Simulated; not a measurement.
**NaGdS₂ (NaFeO2-type structure)**

**The experiment.** The Crystallography Open Database holds a measured cell of trigonal NaGdS2 (space group R-3m) at 293 K (2022, doi:10.1021/acs.chemmater.1c04105): a, c = 4.013, 19.919 Å, 23.16 Å³/atom.

Computed with an electronic-structure code (plane waves, PAW, 420 eV cutoff): PBE+U (U_eff = 6 eV on Gd 4f), scalar-relativistic, collinear spin, Γ-centred 8×8×8 mesh, 0.05 eV Gaussian smearing. The datasets are the program's generated set soft_2.

```
CELL_PARAMETERS angstrom
2.01877 1.16554 6.69073
-2.01877 1.16554 6.69073
0.00000 -2.33108 6.69073
ATOMIC_POSITIONS crystal
Na 0.50000 0.50000 0.50000
Gd 0.00000 0.00000 0.00000
S 0.25708 0.25708 0.25708
S 0.74292 0.74292 0.74292
```

The start was a prototype's sites filled with these elements; the Crystallography Open Database holds the compound in this structure.

Magnetic state: ferromagnetic, site spin moments Gd 6.98 μB.

The cell above was scaled in volume, and shape and atoms were relaxed at each volume within its symmetry. Energies are counted from the cell above.

The cell is relaxed to zero pressure at this level.

```
V (Å³/atom)  ΔE (meV/atom)  P from the stress (GPa)
     22.316          10.46                     2.72
     22.670           5.36                     1.89
     23.142           1.28                     0.88
     23.614           0.00                    -0.01
     24.087           1.22                    -0.81
     24.559           4.70                    -1.55
     25.268          13.60                    -2.47
     25.976          26.34                    -3.27
```

Q: Do the energies and the pressures agree? Compare −ΔE/ΔV between neighbouring points (1 meV/Å³ = 0.1602 GPa) with the mean of their pressures.

A: 
| interval (Å³/atom) | −ΔE/ΔV (GPa) | mean P (GPa) |
| --- | --- | --- |
| 22.32 to 22.67 | 2.3 | 2.3 |
| 22.67 to 23.14 | 1.4 | 1.4 |
| 23.14 to 23.61 | 0.4 | 0.4 |
| 23.61 to 24.09 | -0.4 | -0.4 |
| 24.09 to 24.56 | -1.2 | -1.2 |
| 24.56 to 25.27 | -2.0 | -2.0 |
| 25.27 to 25.98 | -2.9 | -2.9 |
They differ by 0.01 GPa at most.

Q: What do the two routes give for V0, B0 and B0′?

A: A third-order Birch–Murnaghan fit of the energies: V0 = 23.61 Å³/atom, B0 = 42 GPa, B0′ = 4.5. A polynomial of P in ln V, with B = −dP/d ln V at P = 0: V0 = 23.61 Å³/atom, B0 = 43 GPa, B0′ = 4.5.

B0·V0 = 42.5 GPa × 23.61 Å³ = 6.26 eV/atom sets the scale: near the minimum ΔE ≈ ½ B0 V0 x², with x = V/V0 − 1, and a pressure of 0.4 GPa squeezes the volume by about 1 %. At the ends of the curve: x = −5.5 % predicts 9.4 meV/atom and the run gives 10.5; x = +10.0 % predicts 31.4 meV/atom and the run gives 26.3. Compression costs more and expansion less than the parabola says, since the crystal stiffens as it shrinks; B0′ measures that.

**Comparison.** The computed cell (4.038, 20.072 Å, 23.61 Å³/atom) differs from the database's by +2.0 % in volume, about +0.7 % in length. PBE tends to overestimate volumes, and a Hubbard U, which takes the open shell out of the bonding, usually adds to that.

Scalar-relativistic only: spin–orbit splittings of the heavy atoms' levels are missing. The run wasn't fully tested for a lower electronic state. Site moments are of spin, integrated over atomic spheres.

Cost: 8 of the runs behind this (inputs of 4 atoms) took 71 s to 1.9 min of wall time each (median 99 s), on 2 threads (processor not recorded). The program was a development build.
